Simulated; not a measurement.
CaClF (started from an entry of an open crystallographic database) was relaxed with 4 functionals, cell and atoms free, the symmetry of the start kept (meshes: PBE 6×6×4, r2SCAN 6×6×4, PBEsol 6×6×4, LDA 6×6×4). No spin polarisation and no zero-point or thermal motion.

The PBE result:
```xyz
6
Lattice="3.9074 0.0000 0.0000 0.0000 3.9074 0.0000 0.0000 0.0000 6.9572" Properties=species:S:1:pos:R:3 pbc="T T T"
Ca    1.9537    0.0000    1.3430
Ca    0.0000    1.9537    5.6142
Cl    1.9537    0.0000    4.4930
Cl    0.0000    1.9537    2.4642
F     0.0000    0.0000    0.0000
F     1.9537    1.9537    0.0000
```

Space group P4/nmm (No. 129), tetragonal; conventional cell a = 3.907 Å, c = 6.957 Å, 17.70 Å³ an atom. Ca has 4 F at 2.37 Å and 5 Cl at 2.98–3.15 Å; Cl has 5 Ca at 2.98–3.15 Å and 4 F at 3.14 Å; F has 4 Ca at 2.37 Å and 4 Cl at 3.14 Å.

Problem. Order the functionals by the relaxed volume, smallest first.
A. LDA
B. PBEsol
C. r2SCAN
D. PBE

Solution. A (15.81 Å³/atom), B (16.67 Å³/atom), C (17.13 Å³/atom), D (17.70 Å³/atom).

Problem. How does the cell change with LDA?

Solution. a = 3.781 Å, c = 6.635 Å; the volume differs by -10.7 % from PBE's. Ca has 4 F at 2.30 Å and 5 Cl at 2.88–2.96 Å; Cl has 5 Ca at 2.88–2.96 Å and 4 F at 3.03 Å; F has 4 Ca at 2.30 Å and 4 Cl at 3.03 Å.

Problem. How does the cell change with r2SCAN?

Solution. a = 3.867 Å, c = 6.873 Å; the volume differs by -3.2 % from PBE's. Ca has 4 F at 2.35 Å and 5 Cl at 2.95–3.12 Å; Cl has 5 Ca at 2.95–3.12 Å and 4 F at 3.10 Å; F has 4 Ca at 2.35 Å and 4 Cl at 3.10 Å.

Problem. Held at the r2SCAN cell, what mean stress do LDA and PBE find, and does its sign point to their own minimum?

Solution. Yes. LDA -4.90 GPa, and its relaxed volume is -7.7 % from r2SCAN's; PBE +2.10 GPa, and its relaxed volume is +3.3 % from r2SCAN's. Compression counts positive, so a positive stress asks for a larger cell.

Wall times with 6 atoms in the input: LDA single point, 2.1 s; PBE band structure, 3.7 s; PBEsol relaxation, 13 s; LDA relaxation, 13 s; PBE relaxation, 15 s; r2SCAN relaxation, 21 s. They ran on 2 threads of AMD EPYC 7R13 (Zen 3). Launch command: `dft run input.yaml --threads 2 --pin off --max-ram 29491MiB --backend cpu --events-out ev --progress --plain --runs-dir out`. This isn't a like-for-like benchmark. The hosts were shared, so the times are rough. The program was a development build.
